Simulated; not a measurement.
# NiO2: band masses and rigid-band transport, calculated with an electronic-structure code

Space group C2/m (No. 12), 3 atoms in the cell of the first input below: a = 2.783 Å, b = 2.783 Å, c = 4.893 Å, α = 106.36°, β = 106.36°, γ = 60.00°.

The structure is a measured one, not always of the ambient phase, with its volume kept and shape and atoms relaxed (pressure 0.5 GPa with this functional, without spin–orbit coupling). Functional: PBEsol.

Spin–orbit coupling is left out. Kohn–Sham gap between the band edges found on a fine mesh: 0.93 eV.

Levels at points 0.012 Å⁻¹ about the band edges give the masses:

```yaml
crystal:
  lattice:
    - [2.4104216942, -1.3917518004, -0.0004740482]
    - [2.4104216942, 1.3917518004, -0.0004740482]
    - [-1.5902138133, 0.0, 4.627137672]
  atoms:
    - { symbol: Ni, position: [0.0, 0.0, 0.0] }
    - { symbol: O, position: [0.7331907804, 0.7331907804, 0.2015751579] }
    - { symbol: O, position: [0.2668092196, 0.2668092196, 0.7984248421] }
basis:
  ecutwfc: 420
  ecutrho_ratio: 4
kpoints:
  mp_grid: { grid: [14, 14, 8] }
hamiltonian:
  xc: pbesol
scf:
  occupations: { method: gaussian, width: 0.05 }
output:
  forces: true
  stress: true
  eigenvalues: true
  eigenstates:
    kpoints:
      - [0.074201382, 0.14621895, 0.42848831]
      - [0.078804948, 0.150822516, 0.425451226]
      - [0.069597815, 0.141615384, 0.431525395]
      - [0.071543332, 0.148877, 0.42848831]
      - [0.076859432, 0.1435609, 0.42848831]
      - [0.074200476, 0.146218045, 0.437325492]
      - [0.074202287, 0.146219855, 0.419651128]
      - [0.07557707, 0.151353688, 0.426340767]
      - [0.072825694, 0.141084212, 0.430635853]
      - [0.077455955, 0.149473523, 0.432589598]
      - [0.070946809, 0.142964377, 0.424387022]
      - [0.072321216, 0.148097835, 0.434737142]
      - [0.076081547, 0.144340065, 0.422239479]
      - [0.075324103, 0.150410924, 0.431836998]
      - [0.07307866, 0.142026977, 0.425139623]
      - [5.3253e-05, 0.275935877, 0.217705007]
      - [0.004656819, 0.280539443, 0.214667923]
      - [-0.004550314, 0.271332311, 0.220742092]
      - [-0.002604798, 0.278593927, 0.217705007]
      - [0.002711303, 0.273277827, 0.217705007]
      - [5.2347e-05, 0.275934972, 0.226542189]
      - [5.4158e-05, 0.275936782, 0.208867825]
      - [0.00142894, 0.281070615, 0.215557464]
      - [-0.001322435, 0.270801139, 0.21985255]
      - [0.003307825, 0.27919045, 0.221806295]
      - [-0.00320132, 0.272681304, 0.213603719]
      - [-0.001826913, 0.277814762, 0.223953839]
      - [0.001933418, 0.274056992, 0.211456176]
      - [0.001175974, 0.280127851, 0.221053695]
      - [-0.001069469, 0.271743904, 0.214356319]
    de_dk: true
    e_range: [-1.06759379538, 1.063409200133]
```

```bash
dft run input.yaml --threads 4 --pin off --max-ram 9216MiB --backend cpu --events-out ev --progress --plain --runs-dir out
```

Time: 8 s on 4 threads of Arm Neoverse N1 (shared host), peak memory 0.48 GiB.

Edges at k = (0.074, 0.146, 0.428) and (0.000, 0.276, 0.218); masses in electron masses along fixed Cartesian directions (which need not be the axes of a valley), negative for hole-like bands, for at most the three nearest levels of the same spin at these k-points, within 0.3 eV:

```
      edge  band  from the edge (meV)  degeneracy       x      y      z     111
   valence     1                    0           1  -2.110   -6.2   -6.2  -2.189
conduction     1                    0           1   1.020  0.680  1.327   0.795
```

These curvatures agree with the slopes at the same points. They hold at the edge alone, and further out the bands need not be parabolic.

The states of the whole zone with their velocity products:

```yaml
crystal:
  lattice:
    - [2.4104216942, -1.3917518004, -0.0004740482]
    - [2.4104216942, 1.3917518004, -0.0004740482]
    - [-1.5902138133, 0.0, 4.627137672]
  atoms:
    - { symbol: Ni, position: [0.0, 0.0, 0.0] }
    - { symbol: O, position: [0.7331907804, 0.7331907804, 0.2015751579] }
    - { symbol: O, position: [0.2668092196, 0.2668092196, 0.7984248421] }
basis:
  ecutwfc: 420
  ecutrho_ratio: 4
kpoints:
  mp_grid: { grid: [14, 14, 8] }
hamiltonian:
  xc: pbesol
scf:
  occupations: { method: gaussian, width: 0.05 }
output:
  forces: true
  stress: true
  eigenvalues: true
  states_by_energy: { minimum_broadening: 0.05 }
```

```bash
dft run input.yaml --threads 4 --pin off --max-ram 9216MiB --backend cpu --events-out ev --progress --plain --runs-dir out
```

Time: 5.5 min on 4 threads of Arm Neoverse N1, with other jobs on the host, peak memory 0.97 GiB.

From that table, at a constant relaxation time τ with Fermi–Dirac weights and rigid bands:

```
T (K)  doping (cm⁻³)  μ − E_F (eV)  σ_xx/τ (10²⁰/Ω m s)  S_xx (μV/K)  Lorenz (10⁻⁸ V²/K²)  ħω_p,xx (eV)
  600         n 1e19         0.255              0.00271         -556                 1.78         0.115
  600         p 1e19        -0.190             0.000839          629                 1.75         0.064
  600         n 1e20         0.377               0.0269         -360                 1.77         0.363
  600         p 1e20        -0.310              0.00838          432                 1.54         0.203
  600         n 1e21         0.520                0.251         -177                 1.86         1.108
  600         p 1e21        -0.441               0.0833          234                 1.64         0.639
  900         n 1e19         0.107              0.00288         -521                12.22         0.119
  900         p 1e19        -0.034              0.00144          219                44.35         0.084
  900         n 1e20         0.274               0.0227         -417                 1.77         0.333
  900         p 1e20        -0.200              0.00837          464                 2.94         0.202
  900         n 1e21         0.468                0.213         -229                 1.64         1.021
  900         p 1e21        -0.389               0.0828          276                 1.78         0.637
```

Task: Which of the dopings listed at 600 K has the largest power factor S²σ/τ along x?

Result: n 1e19: 0.84, p 1e19: 0.33, n 1e20: 3.5, p 1e20: 1.6, n 1e21: 7.8, p 1e21: 4.6 (10¹¹ W/m K² s), so n 1e21 cm⁻³, if τ is the same for all.

Caveats: a Lorenz number over 3 comes from carriers at unlike energies: both signs excited across the gap, or a second valley or band; melting, decomposition and changes of phase at these temperatures weren't checked; no scattering is computed, and the gap isn't corrected.

Electron doping gives the larger power factor at each listed concentration at 600 K, because its higher conductivity outweighs the larger Seebeck coefficient of the holes. This fits the lighter conduction edge. In low-spin Ni⁴⁺ the filled t2g states meet oxygen only through π overlap, whereas the empty eg states form σ-antibonding bands with O 2p, which probably accounts for the greater electron dispersion.

The same asymmetry explains the collapse of the Seebeck coefficient for p 1e19 at 900 K: thermally excited electrons are the more mobile minority carriers and cancel much of the hole contribution. Equally light n-type doping suffers far less, since its minority carriers are the heavy holes.

The power factor is still rising at the highest concentration for both signs, so the table doesn't locate an optimum. Added electrons formally create Ni³⁺, which is prone to Jahn–Teller distortion and small-polaron formation; band-like transport at the favoured doping is therefore an assumption, not a result.
